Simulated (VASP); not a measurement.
# H4CN2O (P-42_1m) in VASP: a series of runs, part 3 of 3

VASP 6.6.1.

**4. Electric field gradients, PBE**

File INCAR:

```
SYSTEM = H4CN2O
  ALGO = Normal
  EDIFF = 1E-8
  ENCUT = 520
  GGA = PE
  ISIF = 2
  ISMEAR = -1
  LASPH = .True.
  LCHARG = .False.
  LEFG = .True.
  LREAL = Auto
  LWAVE = .False.
  NBANDS = 38
  NELM = 100
  PREC = Accurate
  SIGMA = 0.02
```

File KPOINTS:

```
k-points
0
Gamma
  4 4 5
  0 0 0
```

File POSCAR:

```
H4CN2O
1.0
    5.5780000000      0.0000000000      0.0000000000
    0.0000000000      5.5780000000      0.0000000000
    0.0000000000      0.0000000000      4.6860000000
H C N O
8 2 4 2
Direct
    0.2547000000      0.7547000000      0.2852000000
    0.7547000000      0.7453000000      0.7148000000
    0.7453000000      0.2453000000      0.2852000000
    0.2453000000      0.2547000000      0.7148000000
    0.1427000000      0.6427000000      0.9649000000
    0.6427000000      0.8573000000      0.0351000000
    0.8573000000      0.3573000000      0.9649000000
    0.3573000000      0.1427000000      0.0351000000
    0.0000000000      0.5000000000      0.3282500000
    0.5000000000      0.0000000000      0.6717500000
    0.1447700000      0.6447700000      0.1785200000
    0.6447700000      0.8552300000      0.8214800000
    0.8552300000      0.3552300000      0.1785200000
    0.3552300000      0.1447700000      0.8214800000
    0.0000000000      0.5000000000      0.5962400000
    0.5000000000      0.0000000000      0.4037600000
```

Potentials or basis: VASP PAW PBE potentials, release 64 (H, C, N, O).

On the command line:

```sh
$ cat potpaw_PBE.64/H/POTCAR potpaw_PBE.64/C/POTCAR potpaw_PBE.64/N/POTCAR potpaw_PBE.64/O/POTCAR > POTCAR
$ mpirun -np 1 vasp_std > vasp.out
```

OUTCAR:

```text
SYSTEM = H4CN2O
   EDIFF = 1E-8
   ENCUT = 520
   GGA = PE
   ISIF = 2
   ISMEAR = -1
   LASPH = .True.
   LREAL = Auto
   NELM = 100
   PREC = Accurate

 ion  position               nearest neighbor table
   1  0.255  0.755  0.285-  11 1.00
   2  0.755  0.745  0.715-  12 1.00
   3  0.745  0.245  0.285-  13 1.00
   4  0.245  0.255  0.715-  14 1.00
   5  0.143  0.643  0.965-  11 1.00
   6  0.643  0.857  0.035-  12 1.00
   7  0.857  0.357  0.965-  13 1.00
   8  0.357  0.143  0.035-  14 1.00
   9  0.000  0.500  0.328-  15 1.26  13 1.34  11 1.34
  10  0.500  0.000  0.672-  16 1.26  14 1.34  12 1.34
  11  0.145  0.645  0.179-   1 1.00   5 1.00   9 1.34
  12  0.645  0.855  0.821-   2 1.00   6 1.00  10 1.34
  13  0.855  0.355  0.179-   3 1.00   7 1.00   9 1.34
  14  0.355  0.145  0.821-   4 1.00   8 1.00  10 1.34
  15  0.000  0.500  0.596-   9 1.26
  16  0.500  0.000  0.404-  10 1.26

  LATTYP: Found a simple tetragonal cell.
 ALAT       =     5.5780000000
 C/A-ratio  =     0.8400860523

  Lattice vectors:

 A1 = (   5.5780000000,   0.0000000000,   0.0000000000)
 A2 = (   0.0000000000,   5.5780000000,   0.0000000000)
 A3 = (   0.0000000000,   0.0000000000,   4.6860000000)

Analysis of symmetry for initial positions (statically):
=====================================================================
 Subroutine PRICEL returns:
 Original cell was already a primitive cell.

 Routine SETGRP: Setting up the symmetry group for a
 simple tetragonal supercell.

 Subroutine GETGRP returns: Found  8 space group operations
 (whereof  4 operations were pure point group operations)
 out of a pool of 16 trial point group operations.

The static configuration has the point symmetry S_4 .
 The point group associated with its full space group is D_2d.

Analysis of symmetry for dynamics (positions and initial velocities):
=====================================================================
 Subroutine PRICEL returns:
 Original cell was already a primitive cell.

 Routine SETGRP: Setting up the symmetry group for a
 simple tetragonal supercell.

 Subroutine GETGRP returns: Found  8 space group operations
 (whereof  4 operations were pure point group operations)
 out of a pool of 16 trial point group operations.

The dynamic configuration has the point symmetry S_4 .
 The point group associated with its full space group is D_2d.

 Subroutine INISYM returns: Found  8 space group operations
 (whereof  4 operations are pure point group operations),
 and found     1 'primitive' translations

----------------------------------------------------------------------------------------

                                     Primitive cell

  volume of cell :     145.8006

  direct lattice vectors                    reciprocal lattice vectors
     5.578000000  0.000000000  0.000000000     0.179275726  0.000000000  0.000000000
     0.000000000  5.578000000  0.000000000     0.000000000  0.179275726  0.000000000
[... 138 lines left out ...]
  energy-cutoff  :      520.00
  volume of cell :      145.80
 maximum number of plane-waves:      3957
 NGX is ok and might be reduce to    42
   NGX = 21   NGY = 21   NGZ = 17

 number of electron      47.9999985 magnetization

 Free energy of the ion-electron system (eV)
  ---------------------------------------------------
  ext. energy  EPLUGINS =         0.00000000
  ---------------------------------------------------
  free energy    TOTEN  =       -97.26464714 eV

  energy without entropy =      -97.26464714  energy(sigma->0) =      -97.26464714

 E-fermi :  -0.7186     XC(G=0):  -7.9050

 val. band max:       -1.1794177589   @ k =   0.0000   0.0000   0.0000
 cond. band min:       4.0053141072   @ k =   0.0000   0.0000   0.0000
 fundamental gap:      5.1847318661
 Fermi energy:        -0.7185945463

 k-point     1 :       0.0000    0.0000    0.0000
  band No.  band energies     occupation
      1     -21.7726      2.00000
      2     -21.5884      2.00000
      3     -18.2231      2.00000
      4     -18.1899      2.00000
      5     -17.1513      2.00000
      6     -17.1513      2.00000
[... 691 lines left out ...]
     35      10.6422      0.00000
     36      10.6422      0.00000
 [bands above 36 left out]

------------------------ aborting loop because EDIFF is reached ----------------------------------------

  FORCE on cell =-STRESS in cart. coord.  units (eV):
  Direction    XX          YY          ZZ          XY          YZ          ZX
  --------------------------------------------------------------------------------------
  -------------------------------------------------------------------------------------
  Total        3.4999785      3.4999785      7.9345091      0.0000000      0.0000000      0.0000000
  in kB       38.4606532     38.4606532     87.1909360      0.0000000      0.0000000      0.0000000
  external PRESSURE =      54.7040808 kB  Pullay stress =       0.0000000 kB

 VOLUME and BASIS-vectors are now :
 -----------------------------------------------------------------------------
  energy-cutoff  :      520.00
  volume of cell :      145.80
      direct lattice vectors                 reciprocal lattice vectors
     5.578000000  0.000000000  0.000000000     0.179275726  0.000000000  0.000000000
     0.000000000  5.578000000  0.000000000     0.000000000  0.179275726  0.000000000
     0.000000000  0.000000000  4.686000000     0.000000000  0.000000000  0.213401622

 POSITION                                       TOTAL-FORCE (eV/Angst)
 -----------------------------------------------------------------------------------
      1.42072      4.20972      1.33645         0.536319      0.536319      0.246350
      4.20972      4.15728      3.34955         0.536319     -0.536319     -0.246350
      4.15728      1.36828      1.33645        -0.536319     -0.536319      0.246350
      1.36828      1.42072      3.34955        -0.536319      0.536319     -0.246350
      0.79598      3.58498      4.52152         0.041900      0.041900     -0.747131
      3.58498      4.78202      0.16448         0.041900     -0.041900      0.747131
[... 8 lines left out ...]
      0.00000      2.78900      2.79398        -0.000000      0.000000      1.269461
      2.78900      0.00000      1.89202        -0.000000      0.000000     -1.269461
 -----------------------------------------------------------------------------------
    total drift:                                0.000000      0.000000      0.000000

  FREE ENERGIE OF THE ION-ELECTRON SYSTEM (eV)
  ---------------------------------------------------
  free  energy   TOTEN  =       -97.2646471410 eV

  energy  without entropy=      -97.2646471410  energy(sigma->0) =      -97.26464714

 Electric field gradients (V/A^2)
---------------------------------------------------------------------
 ion       V_xx      V_yy      V_zz      V_xy      V_xz      V_yz
---------------------------------------------------------------------
   1       1.003     1.003    -2.007    22.909    16.289    16.289
   2       1.003     1.003    -2.007   -22.909   -16.289    16.289
   3       1.003     1.003    -2.007    22.909   -16.289   -16.289
   4       1.003     1.003    -2.007   -22.909    16.289   -16.289
   5     -18.741   -18.741    37.481     3.192     0.047     0.047
   6     -18.741   -18.741    37.481    -3.192    -0.047     0.047
[... 8 lines left out ...]
  15     -59.099   -59.099   118.197   -63.067     0.000    -0.000
  16     -59.099   -59.099   118.197    63.067     0.000     0.000
---------------------------------------------------------------------

 Electric field gradients after diagonalization (V/A^2)
 (convention: |V_zz| > |V_xx| > |V_yy|)
----------------------------------------------------------------------
 ion       V_xx      V_yy      V_zz     asymmetry (V_yy - V_xx)/ V_zz
----------------------------------------------------------------------
   1     -21.906   -15.479    37.385       0.172
   2     -21.906   -15.479    37.385       0.172
   3     -21.906   -15.479    37.385       0.172
   4     -21.906   -15.479    37.385       0.172
   5     -21.932   -15.549    37.481       0.170
   6     -21.932   -15.549    37.481       0.170
[... 8 lines left out ...]
  15     118.197     3.968  -122.165       0.935
  16     118.197     3.968  -122.165       0.935
----------------------------------------------------------------------

           NMR quadrupolar parameters

 Cq : quadrupolar parameter    Cq=e*Q*V_zz/h
 eta: asymmetry parameters     (V_yy - V_xx)/ V_zz
 Q  : nuclear electric quadrupole moment in mb (millibarn)
----------------------------------------------------------------------
 ion       Cq(MHz)       eta       Q (mb)
----------------------------------------------------------------------
   1       0.090       0.172       1.000
   2       0.090       0.172       1.000
   3       0.090       0.172       1.000
   4       0.090       0.172       1.000
   5       0.091       0.170       1.000
   6       0.091       0.170       1.000
[... 8 lines left out ...]
  15      -0.295       0.935       1.000
  16      -0.295       0.935       1.000
----------------------------------------------------------------------
```

Wall time 2.4 min (1 thread of Intel Xeon Platinum 8259CL at 2.50GHz (Skylake/Cascade Lake), shared host); peak memory 0.27 GiB.

What came out:

- Free energy: -97.2646 eV
- Pressure: 5.5 GPa
- Largest force: 1.269 eV/Å
- Band gap on the k mesh: 5.18 eV, direct

Forces on the atoms (eV/Å):
```
H    0.536  0.536  0.246
H    0.536 -0.536 -0.246
H   -0.536 -0.536  0.246
H   -0.536  0.536 -0.246
H    0.042  0.042 -0.747
H    0.042 -0.042  0.747
H   -0.042 -0.042 -0.747
H   -0.042  0.042  0.747
C    0.000  0.000 -0.707
C    0.000  0.000  0.707
N   -0.109 -0.109  0.208
N   -0.109  0.109 -0.208
N    0.109  0.109  0.208
N    0.109 -0.109 -0.208
O    0.000  0.000  1.269
O    0.000  0.000 -1.269
```

Stress tensor (GPa, compression positive):
```
3.85 0.00 0.00
0.00 3.85 0.00
0.00 0.00 8.72
```

Electric field gradients, principal values (V/Å²):
| atom | Vxx | Vyy | Vzz |
| --- | --- | --- | --- |
| 1 H | -15.479 | -21.906 | 37.385 |
| 2 H | -15.479 | -21.906 | 37.385 |
| 3 H | -15.479 | -21.906 | 37.385 |
| 4 H | -15.479 | -21.906 | 37.385 |
| 5 H | -15.549 | -21.932 | 37.481 |
| 6 H | -15.549 | -21.932 | 37.481 |
| 7 H | -15.549 | -21.932 | 37.481 |
| 8 H | -15.549 | -21.932 | 37.481 |
| 9 C | -16.110 | -18.750 | 34.860 |
| 10 C | -16.110 | -18.750 | 34.860 |
| 11 N | 26.451 | 48.127 | -74.577 |
| 12 N | 26.451 | 48.127 | -74.577 |
| 13 N | 26.451 | 48.127 | -74.577 |
| 14 N | 26.451 | 48.127 | -74.577 |
| 15 O | 3.968 | 118.197 | -122.165 |
| 16 O | 3.968 | 118.197 | -122.165 |

Caveat: the standard files for N, O and F lose accuracy on very short bonds; an odd mesh through Γ misses points on the zone boundary, where band edges often lie; forces of over 1 eV/Å show positions far from the minimum, so gaps and moduli don't describe the material at rest.
